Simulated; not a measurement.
**AlHO2: input, output and frames of a trajectory**

Level of theory: DFT PBEsol, scalar-relativistic, plane waves, PAW. The runs took a 420 eV cutoff, a shifted (0.5, 0.5, 0.5 steps) 2×2×2 mesh and Fermi–Dirac smearing (0.02 eV). The mesh is coarse. No spin polarisation.

16 atoms, starting at 1.00 times the perfect crystal's volume (space group Cmc2_1, the cell as given, not relaxed at this level); constant energy, velocities drawn at 200 K, fixed cell; 143 steps of 0.5 fs. The run is short and not equilibrated.

Self-consistency was reached.

Time: 45 s on 4 threads of Intel(R) Xeon(R) Platinum 8488C (Sapphire Rapids), on a shared host, peak memory 0.46 GiB.

Command:
```bash
dft run input.yaml --threads 4 --pin off --max-ram 5120MiB --backend cpu --events-out ev --progress --plain --runs-dir out
```

Input:
```yaml
crystal:
  lattice:
    - [2.876, 0.0, -3.709]
    - [2.876, 0.0, 3.709]
    - [-1.438, -6.12, 0.0]
  atoms:
    - { symbol: Al, position: [0.0333, 0.2833, 0.6332] }
    - { symbol: Al, position: [0.5333, 0.7833, 0.6332] }
    - { symbol: Al, position: [0.9667, 0.7167, 0.3668] }
    - { symbol: Al, position: [0.4667, 0.2167, 0.3668] }
    - { symbol: H, position: [0.4301, 0.5497, 0.9596] }
    - { symbol: H, position: [0.9301, 0.0497, 0.9596] }
    - { symbol: H, position: [0.7003, 0.3199, 0.0404] }
    - { symbol: H, position: [0.2003, 0.8199, 0.0404] }
    - { symbol: O, position: [0.2206, 0.4893, 0.4198] }
    - { symbol: O, position: [0.7206, 0.9893, 0.4198] }
    - { symbol: O, position: [0.7607, 0.5294, 0.5802] }
    - { symbol: O, position: [0.2607, 0.0294, 0.5802] }
    - { symbol: O, position: [0.3263, 0.5919, 0.8364] }
    - { symbol: O, position: [0.8263, 0.0919, 0.8364] }
    - { symbol: O, position: [0.6581, 0.4237, 0.1636] }
    - { symbol: O, position: [0.1581, 0.9237, 0.1636] }
basis:
  ecutwfc: 420
kpoints:
  mp_grid: { grid: [2, 2, 2], shift: [0.5, 0.5, 0.5] }
hamiltonian:
  xc: pbesol
scf:
  occupations: { method: fermi_dirac, width: 0.02 }
  lower_state_search: "off"
  convergence: { dr2_threshold: 1.0e-07 }
output:
  forces: true
  stress: true
md:
  timestep: 0.5
  n_steps: 143
  ensemble: nve
  temperature: 200.0
  initial_velocities: maxwell_boltzmann
  seed: 66147
```

Output (its end):
```
...
SCF converged after 6 iterations
Free energy (F): -6664.661087 eV
Harris-Foulkes:  -6664.661087 eV  (|F-HF|=3.40e-8)
Internal energy: -6664.661087 eV  (E = F + TS)
E sigma→0 (E₀):  -6664.661087 eV
Fermi energy:    8.102849 eV
--- Per-component energies (eV) ---
  E_band       = -119.784962
  E_kinetic    = 1578.983751
  E_local      = -3243.562204  (includes V_loc(G=0)·N_el)
  E_nonlocal   = 428.944335
  E_hartree    = 1172.767959
  E_xc         = -784.173280
  E_vxc        = -922.044385  (∫ρ·V_xc dr)
  E_paw        = -3043.945376  (= ΣΔE_a)
  E_vpaw       = -307.657085  (= ΣTr[D̂ρ^β])
  E_aug_tail   = 0.015808  (compensation charges beyond the density's cutoff)
  E_ewald      = -2774.050939
  E_core_change = 0.358859  (= ΣΔE_core)
  E_smearing   = -0.000000  (= −TS)
  E_closure    = -0.000000  (closes the sum)
  Σ components = -6664.661087   (vs F -6664.661087, Δ=0.00e0)
--- Forces (eV/Å), atoms counted from 1 ---
  atom   1  Al    -0.84372769     0.04009409    -0.03751317
  atom   2  Al     0.56496547     0.56638047    -0.09817923
  atom   3  Al    -0.52169781    -0.15842854     0.09090179
  atom   4  Al     0.51015887     0.52725294    -0.77587265
  atom   5  H      0.05438854    -0.42107407    -0.69407551
  atom   6  H     -0.00795792    -0.96350831    -1.09766853
  atom   7  H     -0.01873604     0.57102980    -0.52516913
  atom   8  H     -0.00845018    -0.09770769     0.22985337
  atom   9  O      0.08277473     0.15937960     0.01295514
  atom  10  O     -0.08822173    -0.00105528     0.15419642
  atom  11  O      0.28293171    -0.57966946     0.21899627
  atom  12  O      0.06220312    -0.32292085    -0.12847726
  atom  13  O     -0.00682926     1.72649267     0.96106067
  atom  14  O     -0.00524292     1.74348285     0.93522410
  atom  15  O      0.04110552    -1.55804160     0.66329194
  atom  16  O     -0.09772632    -1.23166232     0.09041582
  max |Σ_I F_I| component: 6.19e-5 eV/Å
--- Stress (GPa, compression-positive) ---
       -2.637976      -0.217355      -0.014867
       -0.217356      -6.996608       0.476539
       -0.014867       0.476537       0.029566
  P = ⅓ Tr σ = -3.2017 GPa (-32.017 kbar)
--- MD trajectory: 143 steps, t = 0.0 → 71.5 fs ---
  final state: T = 361.8 K   F+E_penalty+E_count = -6664.66108678 eV   E_kin = 0.701541 eV
  conserved energy: peak-to-peak 1.044e-2 eV (6.525e-4 eV/atom) over 71.5 fs
```

Frames along the run (Å, eV/Å; dE is the potential energy from the first frame):

```xyz
16
Lattice="2.876 0.000 -3.709 2.876 0.000 3.709 -1.438 -6.120 0.000" Properties=species:S:1:pos:R:3:forces:R:3 pbc="T T T" time_fs=0.00 dE_eV=0.0000 T_K=200
Al    0.000   -3.875    0.927    0.000   -0.435    0.878
Al    2.876   -3.875    0.927    0.000   -0.435    0.878
Al    4.314   -2.245   -0.927    0.000    0.435    0.878
Al    1.438   -2.245   -0.927    0.000    0.435    0.878
H     1.438   -5.873    0.444    0.000   -2.488   -2.065
H     1.438   -5.873   -3.265    0.000   -2.488   -2.065
H     2.876   -0.247   -1.411    0.000    2.488   -2.065
H     2.876   -0.247    2.298    0.000    2.488   -2.065
O     1.438   -2.569    0.997    0.001   -0.196   -0.912
O     4.314   -2.569    0.997    0.001   -0.196   -0.912
O     2.876   -3.551   -0.858   -0.001    0.196   -0.912
O     0.000   -3.551   -0.858   -0.001    0.196   -0.912
O     1.438   -5.119    0.985    0.000    2.712    2.100
O     1.438   -5.119   -2.724    0.000    2.712    2.100
O     2.876   -1.001   -0.869    0.000   -2.712    2.100
O     2.876   -1.001    2.840    0.000   -2.712    2.100
16
Lattice="2.876 0.000 -3.709 2.876 0.000 3.709 -1.438 -6.120 0.000" Properties=species:S:1:pos:R:3:forces:R:3 pbc="T T T" time_fs=5.50 dE_eV=0.0215 T_K=188
Al   -0.003   -3.870    0.924   -0.121   -0.558    0.809
Al    2.855   -3.854    0.960    0.540   -0.662    0.100
Al    4.323   -2.273   -0.933   -0.369    0.858    1.045
Al    1.446   -2.259   -0.920    0.085    0.796    0.422
H     1.460   -5.978    0.359   -0.034    1.776    0.819
H     1.382   -5.968   -3.395    0.253    1.673    0.972
H     2.894   -0.161   -1.546    0.030   -1.642    1.022
H     2.842   -0.143    2.210    0.042   -1.750    0.875
O     1.441   -2.530    0.993   -0.095   -0.632   -1.181
O     4.319   -2.585    0.963   -0.019    0.130    0.083
O     2.891   -3.561   -0.861   -0.387    0.192   -0.797
O    -0.010   -3.550   -0.879    0.403    0.062   -0.455
O     1.447   -5.098    1.014   -0.170   -2.259   -1.044
O     1.436   -5.096   -2.736   -0.242   -2.311   -0.793
O     2.900   -1.014   -0.867   -0.339    2.131   -0.907
O     2.845   -1.017    2.860    0.422    2.196   -0.970
16
Lattice="2.876 0.000 -3.709 2.876 0.000 3.709 -1.438 -6.120 0.000" Properties=species:S:1:pos:R:3:forces:R:3 pbc="T T T" time_fs=11.00 dE_eV=-0.0036 T_K=202
Al   -0.007   -3.872    0.929   -0.211   -0.613    0.623
Al    2.840   -3.840    0.993    0.905   -0.859   -0.804
Al    4.329   -2.291   -0.927   -0.589    1.233    0.837
Al    1.456   -2.266   -0.909    0.090    1.077    0.015
H     1.475   -5.778    0.382    0.065   -1.991   -1.993
H     1.381   -5.780   -3.386   -0.077   -2.349   -2.148
H     2.918   -0.350   -1.535    0.002    2.117   -2.126
H     2.818   -0.332    2.231    0.017    2.150   -2.109
O     1.442   -2.503    0.969   -0.120   -0.899   -0.773
O     4.324   -2.599    0.930   -0.064    0.338    0.838
O     2.900   -3.568   -0.879   -0.590    0.166   -0.505
O    -0.013   -3.547   -0.908    0.611   -0.092    0.273
O     1.452   -5.102    1.032   -0.370    2.101    1.574
O     1.431   -5.099   -2.754    0.096    2.322    2.359
O     2.918   -1.005   -0.871   -0.513   -2.296    2.110
O     2.821   -1.009    2.871    0.749   -2.404    1.830
16
Lattice="2.876 0.000 -3.709 2.876 0.000 3.709 -1.438 -6.120 0.000" Properties=species:S:1:pos:R:3:forces:R:3 pbc="T T T" time_fs=16.50 dE_eV=0.1695 T_K=111
Al   -0.013   -3.879    0.940   -0.165   -0.503    0.270
Al    2.835   -3.835    1.017    1.014   -0.943   -1.564
Al    4.328   -2.297   -0.913   -0.612    1.132    0.326
Al    1.466   -2.260   -0.897   -0.006    0.978   -0.378
H     1.496   -5.763    0.185   -0.124    0.952    1.799
H     1.390   -5.817   -3.576    0.063    1.077    1.684
H     2.941   -0.340   -1.719   -0.108   -0.952    1.717
H     2.804   -0.333    2.050    0.085   -1.048    1.657
O     1.441   -2.492    0.931   -0.052   -0.892    0.219
O     4.327   -2.606    0.912   -0.140    0.533    1.169
O     2.898   -3.572   -0.906   -0.509    0.153   -0.026
O    -0.005   -3.546   -0.932    0.493   -0.106    1.013
O     1.452   -5.095    1.056   -0.258   -1.665   -2.422
O     1.425   -5.092   -2.756   -0.039   -1.954   -1.499
O     2.928   -1.008   -0.863   -0.486    1.592   -1.846
O     2.811   -1.015    2.890    0.844    1.648   -2.117
16
Lattice="2.876 0.000 -3.709 2.876 0.000 3.709 -1.438 -6.120 0.000" Properties=species:S:1:pos:R:3:forces:R:3 pbc="T T T" time_fs=22.00 dE_eV=0.1796 T_K=107
Al   -0.021   -3.892    0.954    0.022   -0.270   -0.145
Al    2.840   -3.840    1.026    0.757   -0.805   -1.687
Al    4.321   -2.291   -0.896   -0.281    0.938   -0.126
Al    1.475   -2.245   -0.889   -0.275    0.762   -0.614
H     1.492   -5.636    0.286    0.109   -2.092   -2.413
H     1.408   -5.702   -3.483   -0.127   -2.296   -2.418
H     2.940   -0.449   -1.630    0.009    2.019   -2.326
H     2.808   -0.467    2.124   -0.007    2.006   -2.279
O     1.440   -2.496    0.898    0.083   -0.841    1.175
O     4.328   -2.604    0.914   -0.231    0.468    0.972
O     2.888   -3.574   -0.933   -0.195    0.191    0.504
O     0.011   -3.547   -0.939    0.107   -0.104    1.200
O     1.447   -5.105    1.050   -0.360    1.998    1.760
O     1.419   -5.107   -2.772    0.101    2.167    2.536
O     2.928   -0.995   -0.875   -0.492   -2.061    2.132
O     2.816   -1.005    2.885    0.780   -2.081    1.730
16
Lattice="2.876 0.000 -3.709 2.876 0.000 3.709 -1.438 -6.120 0.000" Properties=species:S:1:pos:R:3:forces:R:3 pbc="T T T" time_fs=27.50 dE_eV=0.0664 T_K=164
Al   -0.028   -3.908    0.967    0.282   -0.050   -0.658
Al    2.853   -3.853    1.016    0.297   -0.580   -1.216
Al    4.311   -2.274   -0.879    0.108    0.391   -0.525
Al    1.482   -2.221   -0.888   -0.552    0.162   -0.599
H     1.490   -5.773    0.173   -0.200    1.102    1.883
H     1.402   -5.845   -3.595   -0.011    1.072    1.573
H     2.930   -0.322   -1.728   -0.077   -0.872    1.570
H     2.818   -0.366    2.021    0.068   -0.756    1.619
O     1.440   -2.516    0.885    0.223   -0.555    1.630
O     4.325   -2.593    0.934   -0.279    0.402    0.430
O     2.874   -3.571   -0.951    0.173    0.297    1.018
O     0.029   -3.550   -0.925   -0.347    0.026    0.764
O     1.437   -5.102    1.046    0.064   -1.893   -2.392
O     1.414   -5.111   -2.772    0.003   -1.965   -1.434
O     2.920   -0.995   -0.879   -0.227    1.674   -1.666
O     2.835   -1.008    2.882    0.474    1.545   -1.995
16
Lattice="2.876 0.000 -3.709 2.876 0.000 3.709 -1.438 -6.120 0.000" Properties=species:S:1:pos:R:3:forces:R:3 pbc="T T T" time_fs=33.00 dE_eV=-0.1964 T_K=299
Al   -0.033   -3.925    0.973    0.507    0.333   -0.807
Al    2.869   -3.873    0.994   -0.229   -0.105   -0.462
Al    4.302   -2.254   -0.869    0.543    0.170   -0.748
Al    1.483   -2.196   -0.893   -0.796   -0.252   -0.148
H     1.451   -5.768    0.345    0.057   -2.097   -2.209
H     1.392   -5.820   -3.438   -0.003   -1.852   -1.810
H     2.905   -0.311   -1.571    0.037    1.650   -1.704
H     2.842   -0.340    2.172   -0.039    1.556   -1.587
O     1.443   -2.546    0.900    0.274   -0.291    1.332
O     4.316   -2.576    0.961   -0.232    0.022   -0.261
O     2.863   -3.564   -0.951    0.398    0.248    1.128
O     0.041   -3.552   -0.897   -0.640   -0.011    0.058
O     1.427   -5.120    1.015    0.008    1.947    1.995
O     1.409   -5.137   -2.787    0.019    1.910    2.048
O     2.907   -0.977   -0.899   -0.096   -1.657    1.784
O     2.862   -0.997    2.855    0.191   -1.573    1.392
16
Lattice="2.876 0.000 -3.709 2.876 0.000 3.709 -1.438 -6.120 0.000" Properties=species:S:1:pos:R:3:forces:R:3 pbc="T T T" time_fs=38.50 dE_eV=-0.1280 T_K=264
Al   -0.032   -3.938    0.970    0.607    0.510   -0.565
Al    2.883   -3.894    0.966   -0.630    0.130    0.104
Al    4.299   -2.232   -0.866    0.659   -0.288   -0.760
Al    1.476   -2.173   -0.900   -0.678   -0.905    0.316
H     1.410   -5.987    0.297    0.098    1.826    1.074
H     1.389   -6.008   -3.479    0.154    1.402    0.879
H     2.887   -0.130   -1.589    0.017   -1.278    0.631
H     2.866   -0.155    2.164    0.077   -1.218    0.538
O     1.452   -2.580    0.940    0.167    0.190    0.638
O     4.304   -2.558    0.983   -0.067   -0.190   -0.721
O     2.858   -3.552   -0.931    0.393    0.212    0.769
O     0.041   -3.554   -0.867   -0.659    0.149   -0.444
O     1.418   -5.129    0.994    0.119   -2.476   -1.019
O     1.405   -5.152   -2.785    0.016   -1.793   -0.522
O     2.893   -0.966   -0.908    0.070    1.816   -0.419
O     2.892   -0.992    2.835   -0.342    1.914   -0.498
16
Lattice="2.876 0.000 -3.709 2.876 0.000 3.709 -1.438 -6.120 0.000" Properties=species:S:1:pos:R:3:forces:R:3 pbc="T T T" time_fs=44.00 dE_eV=-0.2858 T_K=343
Al   -0.025   -3.945    0.962    0.512    0.588   -0.025
Al    2.891   -3.914    0.940   -0.734    0.289    0.587
Al    4.303   -2.212   -0.871    0.501   -0.247   -0.468
Al    1.462   -2.160   -0.903   -0.302   -0.978    0.563
H     1.395   -5.905    0.375    0.043   -1.620   -1.619
H     1.418   -5.960   -3.404    0.009   -0.270   -0.518
H     2.874   -0.178   -1.529    0.010    0.767   -0.928
H     2.905   -0.195    2.221   -0.037    0.916   -1.137
O     1.463   -2.612    0.990   -0.086    0.407   -0.246
O     4.290   -2.543    0.993    0.172   -0.502   -0.829
O     2.861   -3.536   -0.898    0.184    0.049    0.003
O     0.031   -3.554   -0.846   -0.405    0.217   -0.702
O     1.411   -5.165    0.967    0.208    1.816    1.860
O     1.401   -5.186   -2.784    0.187    0.885    0.861
O     2.880   -0.936   -0.917    0.210   -1.266    1.225
O     2.917   -0.963    2.812   -0.469   -1.053    1.372
16
Lattice="2.876 0.000 -3.709 2.876 0.000 3.709 -1.438 -6.120 0.000" Properties=species:S:1:pos:R:3:forces:R:3 pbc="T T T" time_fs=49.50 dE_eV=-0.1977 T_K=299
Al   -0.012   -3.947    0.953    0.345    0.465    0.434
Al    2.890   -3.930    0.919   -0.690    0.269    1.007
Al    4.312   -2.195   -0.881    0.340   -0.394    0.044
Al    1.444   -2.158   -0.900    0.004   -1.150    0.494
H     1.398   -6.001    0.207    0.077    1.330    0.995
H     1.460   -5.991   -3.490   -0.186    0.883    0.503
H     2.863   -0.144   -1.636   -0.018   -0.673    0.397
H     2.936   -0.157    2.091   -0.125   -0.654    0.299
O     1.473   -2.636    1.037   -0.379    0.723   -1.092
O     4.280   -2.537    0.989    0.408   -0.464   -0.491
O     2.867   -3.519   -0.864   -0.115   -0.058   -0.771
O     0.012   -3.550   -0.837   -0.001    0.211   -0.671
O     1.408   -5.189    0.958    0.242   -1.467   -0.773
O     1.400   -5.206   -2.766    0.429   -0.519   -0.294
O     2.871   -0.916   -0.911    0.234    0.608   -0.077
O     2.932   -0.940    2.805   -0.564    0.890   -0.003
16
Lattice="2.876 0.000 -3.709 2.876 0.000 3.709 -1.438 -6.120 0.000" Properties=species:S:1:pos:R:3:forces:R:3 pbc="T T T" time_fs=55.00 dE_eV=-0.0889 T_K=243
Al    0.004   -3.943    0.949   -0.111    0.248    0.711
Al    2.883   -3.944    0.910   -0.246    0.199    1.220
Al    4.324   -2.182   -0.890   -0.191   -0.286    0.586
Al    1.426   -2.167   -0.893    0.535   -0.880    0.242
H     1.417   -5.940    0.143   -0.042    0.576    0.716
H     1.462   -5.972   -3.586   -0.162    0.980    1.135
H     2.849   -0.184   -1.714    0.015   -0.506    0.778
H     2.935   -0.220    1.991   -0.082   -0.220    0.495
O     1.476   -2.648    1.063   -0.546    0.731   -1.711
O     4.277   -2.540    0.976    0.516   -0.327   -0.004
O     2.871   -3.504   -0.844   -0.342   -0.260   -1.230
O    -0.006   -3.542   -0.840    0.377    0.166   -0.496
O     1.409   -5.225    0.948    0.278   -0.419   -0.543
O     1.406   -5.223   -2.745    0.383   -0.617   -1.204
O     2.866   -0.894   -0.901    0.214    0.163   -0.622
O     2.938   -0.906    2.802   -0.597    0.451   -0.070
16
Lattice="2.876 0.000 -3.709 2.876 0.000 3.709 -1.438 -6.120 0.000" Properties=species:S:1:pos:R:3:forces:R:3 pbc="T T T" time_fs=60.50 dE_eV=0.0630 T_K=165
Al    0.019   -3.936    0.952   -0.373    0.157    0.677
Al    2.873   -3.956    0.913    0.048    0.323    1.153
Al    4.335   -2.172   -0.894   -0.276    0.049    0.753
Al    1.414   -2.186   -0.882    0.477   -0.164   -0.016
H     1.428   -5.828    0.127   -0.078   -0.831   -0.604
H     1.427   -5.782   -3.506    0.124   -1.903   -2.343
H     2.836   -0.303   -1.672   -0.015    1.167   -1.352
H     2.912   -0.322    1.982    0.040    0.854   -0.703
O     1.469   -2.646    1.060   -0.519    0.583   -1.765
O     4.283   -2.549    0.962    0.461   -0.327    0.306
O     2.869   -3.493   -0.846   -0.364   -0.510   -1.134
O    -0.017   -3.532   -0.851    0.555   -0.108   -0.323
O     1.415   -5.259    0.937    0.175    1.949    0.749
O     1.418   -5.241   -2.736    0.021    3.155    2.193
O     2.865   -0.875   -0.896    0.235   -2.410    1.384
O     2.933   -0.869    2.800   -0.511   -1.984    1.026
16
Lattice="2.876 0.000 -3.709 2.876 0.000 3.709 -1.438 -6.120 0.000" Properties=species:S:1:pos:R:3:forces:R:3 pbc="T T T" time_fs=66.00 dE_eV=0.0990 T_K=147
Al    0.030   -3.928    0.963   -0.640   -0.111    0.480
Al    2.863   -3.964    0.929    0.299    0.277    0.614
Al    4.343   -2.162   -0.889   -0.569   -0.227    0.532
Al    1.407   -2.206   -0.872    0.660   -0.003   -0.275
H     1.421   -5.924    0.006    0.004    0.218    1.303
H     1.423   -5.855   -3.668    0.176    0.423    1.691
H     2.830   -0.244   -1.783    0.161   -0.353    1.179
H     2.900   -0.262    1.903    0.070   -0.025    0.865
O     1.454   -2.634    1.025   -0.264    0.597   -1.051
O     4.297   -2.563    0.954    0.232   -0.040    0.392
O     2.861   -3.492   -0.868   -0.110   -0.547   -0.521
O    -0.019   -3.523   -0.869    0.411   -0.113   -0.176
O     1.425   -5.263    0.935    0.092    0.211   -1.144
O     1.431   -5.224   -2.714   -0.085   -0.330   -1.901
O     2.867   -0.886   -0.880   -0.006    0.241   -1.312
O     2.918   -0.858    2.808   -0.431   -0.218   -0.673
16
Lattice="2.876 0.000 -3.709 2.876 0.000 3.709 -1.438 -6.120 0.000" Properties=species:S:1:pos:R:3:forces:R:3 pbc="T T T" time_fs=71.50 dE_eV=-0.3204 T_K=362
Al    0.035   -3.921    0.978   -0.844    0.040   -0.038
Al    2.857   -3.968    0.951    0.565    0.566   -0.098
Al    4.345   -2.154   -0.880   -0.522   -0.158    0.091
Al    1.407   -2.227   -0.865    0.510    0.527   -0.776
H     1.413   -5.964    0.199    0.054   -0.421   -0.694
H     1.460   -5.842   -3.460   -0.008   -0.964   -1.098
H     2.860   -0.256   -1.636   -0.019    0.571   -0.525
H     2.906   -0.198    2.021   -0.008   -0.098    0.230
O     1.433   -2.611    0.972    0.083    0.159    0.013
O     4.316   -2.578    0.953   -0.088   -0.001    0.154
O     2.851   -3.500   -0.899    0.283   -0.580    0.219
O    -0.014   -3.516   -0.891    0.062   -0.323   -0.128
O     1.436   -5.260    0.917   -0.007    1.726    0.961
O     1.443   -5.207   -2.719   -0.005    1.743    0.935
O     2.870   -0.898   -0.882    0.041   -1.558    0.663
O     2.897   -0.856    2.808   -0.098   -1.232    0.090
```